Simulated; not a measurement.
# CuCl (P6_3mc): a series of runs

The runs below take CuCl through single point, with PBE.

All numbers are computed with an electronic-structure code; they aren't measurements. Logs are shortened: lines on timing, memory, paths and dates and some standing lists are left out, and cuts for length are marked.

## 1. The cell of the first run

The structure is hexagonal, space group P6_3mc (No. 186). The conventional cell has a = 3.832 Å, b = 3.832 Å, c = 6.420 Å, α = 90.00°, β = 90.00°, γ = 120.00°. Cu (site symmetry 3m) is surrounded by 4 Cl at 2.33 to 2.47 Å. Cl (site symmetry 3m) has 4 Cu at 2.33 to 2.47 Å as nearest neighbours.

## 2. Single point, PBE (strained by -2 %)

input.yaml reads:

```yaml
crystal:
  lattice:
    - [3.8318, 0.0, 0.0]
    - [-1.9159, 3.3184361422, 0.0]
    - [0.0, 0.0, 6.42]
  atoms:
    - { symbol: Cu, position: [0.6666666667, 0.3333333333, 0.5] }
    - { symbol: Cu, position: [0.3333333333, 0.6666666667, 0.0] }
    - { symbol: Cl, position: [0.6666666667, 0.3333333333, 0.885] }
    - { symbol: Cl, position: [0.3333333333, 0.6666666667, 0.385] }
hamiltonian:
  xc: pbe
  pseudopotentials: { kind: paw }
kpoints:
  mp_grid: { grid: [6, 6, 3] }
scf:
  occupations: { method: fermi_dirac, width: 0.05 }
output:
  forces: true
  stress: true
  eigenvalues: true
```

Potentials or basis: built-in PAW.

Command:

```console
$ dft run input.yaml --threads 2 --pin off --max-ram 5632MiB --backend cpu --events-out ev --progress --plain --runs-dir out
```

Standard output:

```text
Warning: RAYON_NUM_THREADS=2 ignored (pool sized by the plan → 2); use --threads N
Engine: dft, aarch64-unknown-linux-gnu
Pseudopotentials: kind: paw
Pseudopotential: Cu, paw, valence charge 19, recommended cutoff 420 eV (normal), Cu.paw
Pseudopotential: Cl, paw, valence charge 7, recommended cutoff 420 eV (normal), Cl.paw
Functional definition: PBE
  parameter kappa = 0.804
  parameter beta = 0.06672455060314922
  exchange = pbe_x(kappa = kappa, mu = beta*pi^2/3)
  correlation = pbe_c(beta = beta)
Crystal: 4 atoms, lattice volume = 81.634 Å³
Basis set: ecut = 420 eV, 1629 PW (Γ), exchange–correlation on 54×54×90 points (8 copies of the dense FFT grid, shifted against one another)
Bands: 32, of which v1, the nominal top of the filled ones, is band 26 counted from 1 (25 counted from 0)
Symmetry: 12 space group operations
Space group: P63mc (ITA 186), of the structure as read, at distance tolerance 4.3e-5 Å
k-points: 14 of 108 (time reversal used)
Non-local potential: Cu, projectors of the file, l = 0: 3, l = 1: 2, l = 2: 3, l = 3: 1
Non-local potential: Cl, projectors of the file, l = 0: 2, l = 1: 2, l = 2: 2
PAW form: soft (Blöchl's): semilocal exchange-correlation on the pseudo side does not see the compensation charge
PAW one-centre angular grid: Cu, 590 points (default); XC on 64 Gauss nodes
PAW one-centre angular grid: Cl, 110 points (default); XC on 64 Gauss nodes
Initial density: superposition of atomic densities (neutral atoms: chi_scale 0, normalization atom), corrected by the library's trained network
Initial wavefunctions: pseudopotential atomic-orbital guess
Functional: x = pbe(κ = 0.804, μ = 0.2195149727645171), c = pbe(β = 0.06672455060314922)
SCF iter   1: F=—  HF=-15410.831772 eV  |F-HF|=—  |Δ(HF+E_count)|=         —  Δρ=1.00e-3  dr2=5.31e-4  ethr=1.77e-3  ⟨swp⟩=6.3  Hψ=1926  notcnv=0  defer=2
preconditioner: auto → Resta (q_TF=auto, 2.531 Å⁻¹)  ε∞=7.7  [insulator: Δε(μ)=0.510 eV  Ē_g=9.512 eV  σ=0.050 eV  W_gap=0.99  n_scr=22 (ndim 8)  ℏωp=24.7 eV  f_vac=0.154  D(μ)=0.01/eV (n_scr^D=0)  ε∞_Penn≈7.7]
SCF iter   2: F=—  HF=-15410.831917 eV  |F-HF|=—  |Δ(HF+E_count)|=   1.45e-4  Δρ=6.77e-4  dr2=2.48e-4  ethr=1.02e-6  ⟨swp⟩=2.7  Hψ=958  notcnv=0  defer=2
SCF iter   3: F=—  HF=-15410.831881 eV  |F-HF|=—  |Δ(HF+E_count)|=   3.64e-5  Δρ=3.81e-4  dr2=1.08e-4  ethr=4.77e-7  ⟨swp⟩=3.0  Hψ=788  notcnv=0
automatic band count: iteration 3 solves 31 bands in place of 32: the levels show a gap, and the empty bands left out lie too high to hold charge; the band table lists the bands solved (type scf.n_extra_bands for more)
SCF iter   4: F=—  HF=-15410.831916 eV  |F-HF|=—  |Δ(HF+E_count)|=   3.56e-5  Δρ=1.26e-4  dr2=1.90e-5  ethr=2.09e-7  ⟨swp⟩=2.0  Hψ=607  notcnv=0
SCF iter   5: F=—  HF=-15410.831941 eV  |F-HF|=—  |Δ(HF+E_count)|=   2.53e-5  Δρ=6.20e-5  dr2=4.07e-6  ethr=3.65e-8  ⟨swp⟩=2.0  Hψ=604  notcnv=0
SCF iter   6: F=—  HF=-15410.831945 eV  |F-HF|=—  |Δ(HF+E_count)|=   3.50e-6  Δρ=1.27e-5  dr2=1.99e-7  ethr=7.82e-9  ⟨swp⟩=2.0  Hψ=649  notcnv=0
SCF iter   7: F=-15410.831945 eV  HF=-15410.831945 eV  |F-HF|=2.10e-8  |Δ(HF+E_count)|=   3.48e-7  Δρ=3.92e-6  dr2=1.36e-8  ethr=1.92e-10  ⟨swp⟩=6.4  Hψ=1835  notcnv=0
SCF 1 converged in 7 iterations: F = -15410.831945 eV  dr2 = 1.36e-8
SCF converged after 7 iterations
Free energy (F): -15410.831945 eV
Harris-Foulkes:  -15410.831945 eV  (|F-HF|=2.10e-8)
Internal energy: -15410.831816 eV  (E = F + TS)
E sigma→0 (E₀):  -15410.831881 eV
Entropy (-TS):   -0.000129 eV (-0.032 meV/atom)
Fermi energy:    7.325851 eV
--- Per-component energies (eV) ---
  E_band       = -1053.054280
  E_kinetic    = 923.265303
  E_local      = -11851.597646  (includes V_loc(G=0)·N_el)
  E_nonlocal   = 874.313613
  E_hartree    = 5212.935911
  E_xc         = -387.346489
  E_vxc        = -467.216826  (∫ρ·V_xc dr)
  E_paw        = -4677.006628  (= ΣΔE_a)
  E_vpaw       = -957.689017  (= ΣTr[D̂ρ^β])
  E_aug_tail   = 0.000767  (compensation charges beyond the density's cutoff)
  E_ewald      = -5505.396646
  E_smearing   = -0.000129  (= −TS)
  E_closure    = -0.000000  (closes the sum)
  Σ components = -15410.831945   (vs F -15410.831945, Δ=0.00e0)
--- Forces (eV/Å), atoms counted from 1 ---
  atom   1  Cu     0.00000000     0.00000000     0.10128088
  atom   2  Cu     0.00000000    -0.00000000     0.10128088
  atom   3  Cl    -0.00000000    -0.00000000    -0.10126062
  atom   4  Cl     0.00000000     0.00000000    -0.10126062
  max |Σ_I F_I| component: 4.05e-5 eV/Å
--- Stress (GPa, compression-positive) ---
       -0.030242       0.000000      -0.000000
        0.000000      -0.030242       0.000000
       -0.000000       0.000000      -1.975924
  P = ⅓ Tr σ = -0.6788 GPa (-6.788 kbar)
--- Band table (eV; the first three rows and the last of 14) ---
  k-point 0: bands = ["-103.9999", "-103.9999", "-61.4311", "-61.4311", "-61.4310", "-61.4310", "-61.4265", "-61.4262", "-9.9140", "-9.5316", "0.6164", "2.0775", "2.0775", "2.1187", "2.1187", "2.3088", "5.5082", "5.5082", "5.6870", "5.6870", "5.7729", "6.6054", "6.6054", "6.7726", "7.0475", "7.0475", "7.5518", "9.6865", "13.5286", "13.6203", "13.7023"]
  k-point 1: bands = ["-103.9998", "-103.9998", "-61.4311", "-61.4311", "-61.4310", "-61.4310", "-61.4264", "-61.4262", "-9.8229", "-9.6320", "0.9659", "1.7881", "2.0857", "2.0857", "2.1063", "2.1063", "5.5611", "5.5611", "5.6519", "5.6519", "5.9871", "6.4168", "6.7047", "6.7047", "6.9271", "6.9271", "8.5224", "9.5361", "12.8735", "12.9185", "13.8013"]
  k-point 2: bands = ["-103.9999", "-103.9998", "-61.4312", "-61.4311", "-61.4311", "-61.4310", "-61.4264", "-61.4262", "-9.8219", "-9.4809", "0.7888", "1.6736", "1.7695", "2.0403", "2.1409", "2.3181", "5.4282", "5.5010", "5.6327", "5.7017", "5.7896", "6.2726", "6.4433", "6.6224", "6.7160", "6.9098", "8.4694", "10.4568", "12.7276", "13.4954", "13.7886"]
  k-point 13: bands = ["-103.9998", "-103.9998", "-61.4313", "-61.4313", "-61.4313", "-61.4313", "-61.4263", "-61.4263", "-9.3853", "-9.3853", "0.8740", "0.8740", "1.3032", "1.5044", "2.2156", "2.2156", "5.3677", "5.4446", "5.6043", "5.6043", "5.8642", "5.9201", "5.9201", "5.9402", "6.2068", "6.2068", "11.3505", "11.3505", "12.1996", "13.2052", "13.2052"]
```

Wall time 1.5 s (2 threads of Arm Neoverse V2, shared host); peak memory 0.31 GiB.

Results:

```
Free energy            : -15410.8319 eV
Pressure               : -0.7 GPa
Largest force          : 0.101 eV/Å
Band gap on the k mesh : 0.50 eV, direct
```

Forces in eV/Å, atoms in the order of the input:
```
Cu   0.000  0.000  0.101
Cu   0.000  0.000  0.101
Cl   0.000  0.000 -0.101
Cl   0.000  0.000 -0.101
```

Stress tensor (GPa, compression positive):
```
-0.03  0.00  0.00
 0.00 -0.03  0.00
 0.00  0.00 -1.98
```

Caveat: odd divisions of the mesh miss points on the zone boundary, where band edges often lie, so the gap on the mesh can be too wide.

## 3. Single point, PBE (strained by -1 %)

Edit input.yaml of step 2 so:

```diff
@@ -2,4 +2,4 @@
   lattice:
-    - [3.8318, 0.0, 0.0]
-    - [-1.9159, 3.3184361422, 0.0]
+    - [3.8709, 0.0, 0.0]
+    - [-1.93545, 3.3522977355, 0.0]
     - [0.0, 0.0, 6.42]
```

Potentials or basis: built-in PAW.

Command:

```console
$ dft run input.yaml --threads 2 --pin off --max-ram 5632MiB --backend cpu --events-out ev --progress --plain --runs-dir out
```

It took 1.5 s on 2 threads of Arm Neoverse V2, shared host; peak memory 0.31 GiB.

Results (log left out):

| Quantity | Value |
| --- | --- |
| Free energy | -15410.8251 eV |
| Pressure | -1.6 GPa |
| Largest force | 0.068 eV/Å |
| Band gap on the k mesh | 0.47 eV, direct |

Forces on the atoms (eV/Å):
```
Cu   0.000  0.000  0.068
Cu   0.000  0.000  0.068
Cl   0.000  0.000 -0.068
Cl   0.000  0.000 -0.068
```

Stress tensor (GPa, compression positive):
```
-1.24  0.00  0.00
 0.00 -1.24  0.00
 0.00  0.00 -2.36
```

Levels at points of the mesh, in eV from the valence-band top:
```
            k point  band 23  band 24  band 25  band 26  band 27  band 28  band 29  band 30
 (0.00, 0.00, 0.00)    -0.43    -0.25     0.00     0.00     0.47     2.57     6.48     6.62
(0.00, -0.50, 0.00)    -1.04    -1.03    -0.61    -0.59     3.22     3.91     4.70     5.56
```

Caveat: odd divisions of the mesh miss points on the zone boundary, where band edges often lie, so the gap on the mesh can be too wide.

## 4. Single point, PBE (strained by +1 %)

Edit input.yaml of step 3 so:

```diff
@@ -2,4 +2,4 @@
   lattice:
-    - [3.8709, 0.0, 0.0]
-    - [-1.93545, 3.3522977355, 0.0]
+    - [3.9491, 0.0, 0.0]
+    - [-1.97455, 3.4200209221, 0.0]
     - [0.0, 0.0, 6.42]
```

Command:

```console
$ dft run input.yaml --threads 2 --pin off --max-ram 5632MiB --backend cpu --events-out ev --progress --plain --runs-dir out
```

Wall time 1.5 s (2 threads of Arm Neoverse V2, shared host); peak memory 0.31 GiB.

It converged, with:

* Free energy: -15410.7770 eV
* Pressure: -3.1 GPa
* Largest force: 0.027 eV/Å
* Band gap on the k mesh: 0.41 eV, direct

Forces in eV/Å, atoms in the order of the input:
```
Cu   0.000  0.000  0.027
Cu   0.000  0.000  0.027
Cl   0.000  0.000 -0.027
Cl   0.000  0.000 -0.027
```

Stress tensor (GPa, compression positive):
```
-3.19  0.00  0.00
 0.00 -3.19  0.00
 0.00  0.00 -3.03
```

Levels at points of the mesh, in eV from the valence-band top:
```
            k point  band 22  band 23  band 24  band 25  band 26  band 27  band 28  band 29  band 30  band 31
 (0.00, 0.00, 0.00)    -0.41    -0.41    -0.20     0.00     0.00     0.41     2.46     6.48     6.56     6.56
(0.00, -0.50, 0.00)    -1.10    -0.94    -0.92    -0.53    -0.52     3.13     3.83     4.78     5.47     7.19
```

Caveat: odd divisions of the mesh miss points on the zone boundary, where band edges often lie, so the gap on the mesh can be too wide.

## 5. Summary

```tsv
cell	gap on the mesh (eV)	pressure (GPa)	largest force (eV/Å)
strained by -2 %	0.50	-0.7	0.10
strained by -1 %	0.47	-1.6	0.07
strained by +1 %	0.41	-3.1	0.03
```

Alike in all rows: task single point; level PBE; potentials or basis built-in PAW; no spin polarisation; k mesh 6 × 6 × 3; cutoff (eV) 420; smearing fermi-dirac 0.05 eV.

Caveats: odd divisions of the mesh miss points on the zone boundary, where band edges often lie, so the gap on the mesh can be too wide.

Absolute energies hang on the potentials; compare differences alone.
